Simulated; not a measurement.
PH6NO2, one structure, two calculations

Cell: a computed structure from the Materials Project (it need not be an observed phase), taken as it stands.

Space group Cmme (No. 67); a = 7.6304, b = 11.6051, c = 4.0496 Å.

```csv
site,Wyckoff,site symmetry,x,y,z
H1,16o,1,0.1698,0.9478,0.3529
H5,8n,.m.,0.3551,0.7500,0.2579
P,4g,mm2,0.5000,0.7500,0.0375
N,4b,222,0.2500,0.0000,0.5000
O,8m,m..,0.5000,0.6364,0.8475
```

One atom of each set is listed; the run and its k-mesh use a cell of 20 atoms with edges of 6.94, 6.94, 4.05 Å.

First run. Level of theory: DFT, PBE, plane waves and PAW, scalar-relativistic, 420 eV cutoff, Γ-centred 5×5×8 k-points, Fermi–Dirac smearing 0.05 eV.

```csv
site,V_zz (10²¹ V/m²),η
H1,2.45,0.01
H5,1.60,0.00
P,0.62,0.40
N,0.047,0.37
O,8.03,0.02
```

Second run. The same atoms and settings, except that the functional is r2SCAN and the cutoff is 500 eV.

(1) Given the first result, estimate the second.

Answers

(1) 

```json
{"site": "H1", "V_zz": "2.37", "η": "0.01", "change of V_zz": "-0.08"}
{"site": "H5", "V_zz": "1.57", "η": "0.00", "change of V_zz": "-0.03"}
{"site": "P", "V_zz": "0.63", "η": "0.46", "change of V_zz": "+0.01"}
{"site": "N", "V_zz": "0.040", "η": "0.01", "change of V_zz": "-0.01"}
{"site": "O", "V_zz": "8.18", "η": "0.03", "change of V_zz": "+0.15"}
```

The largest change of V_zz is on O, from 8.03 to 8.18. In per cent, |V_zz| changes by -3 to -2 on H, +1 on P, +2 on O (all sites that start above 0.5). On P V_xx and V_yy change places (or their axes turn by over 50°), so the two values of η hide a larger change.

The lattice is static: at room temperature ammonium may turn and average the couplings of its hydrogen.
For the second run: At this cell the principal stresses reach 5 GPa in size with r2SCAN, which can matter for small gradients. The largest force is 0.7 eV/Å, so the atoms aren't at the calculated equilibrium and relaxing them would move these values.

Run times: of two timed runs behind this (inputs of 20 atoms), the shorter needed 31 s of wall time and the longer 63 s, on one thread of Intel Xeon Platinum 8259CL (Skylake/Cascade Lake). Launch command: `dft run input.yaml --threads 1 --pin off --max-ram 2560MiB --backend cpu --events-out ev --progress --plain --runs-dir out`. The hosts were shared, and the program was a development build.
